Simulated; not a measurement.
# ZnCdSe2: the effect of exact exchange

ZnCdSe2:

```
Cd Se Zn
1.0
     4.15045    0.00000    0.00000
     0.00000    4.15045    0.00000
     0.00000    0.00000    5.96197
Cd Se Zn
1 2 1
Direct
  0.00000 0.00000 0.00000
  0.50000 0.00000 0.27392
  0.00000 0.50000 0.72608
  0.50000 0.50000 0.50000
```

The cell comes from a database or a generator and needn't be the stable form of this composition.

Alike in all runs:

| Property | Result |
| --- | --- |
| Program | unnamed code |
| Task | single point |
| Functional | HSE06 form with a typed share of exact exchange |
| Potentials or basis | built-in PAW |
| Cutoff | 420 eV (not typed: the program's choice for these potentials) |
| k mesh | 4 × 4 × 3 |
| Occupations | fermi-dirac, width 0.05 eV |
| Spin | no spin polarisation |

```tsv
exact exchange	gap on the mesh (eV)	pressure (GPa)	largest force (eV/Å)
0.05	0.98	1.5	0.04
0.1	1.18	1.3	0.06
0.15	1.39	1.0	0.07
0.2	1.60	0.8	0.08
0.25	1.82	0.6	0.10
0.3	2.04	0.4	0.11
0.4	?	?	?
0.5	2.97	-0.3	0.16
```

Task: What does the run with exact exchange 0.4 give?

Result: gap on the mesh 2.50 eV; pressure 0.1 GPa; largest force 0.13 eV/Å.

Worked out: A parabola through the other rows of the gap on the mesh, of slope 4.65 eV per unit of exact exchange there, gives 2.50 eV, against the run's 2.50. A straight line through the other rows of the pressure, of slope -4.01 GPa per unit of exact exchange, gives 0.0 GPa, against the run's 0.1. A straight line through the other rows of the largest force, of slope 0.262 eV/Å per unit of exact exchange, gives 0.14 eV/Å, against the run's 0.13.

Caveats: odd divisions of the mesh miss points on the zone boundary, where band edges often lie, so the gap on the mesh can be too wide; the PAW data sets come from PBE, with cores solved anew for the run's functional, which leaves a small shift of forces and pressure; the thresholds are loose for stress.

Cost: 8 timed runs behind this (inputs of 4 atoms) took 52 to 86 s of wall time each (median 76 s), on 2 threads of Intel Xeon at 2.7 GHz. Launch command: `dft run input.yaml --threads 2 --pin off --max-ram 5632MiB --backend cpu --events-out ev --progress --plain --runs-dir out`. The hosts were shared, and the program was a development build.
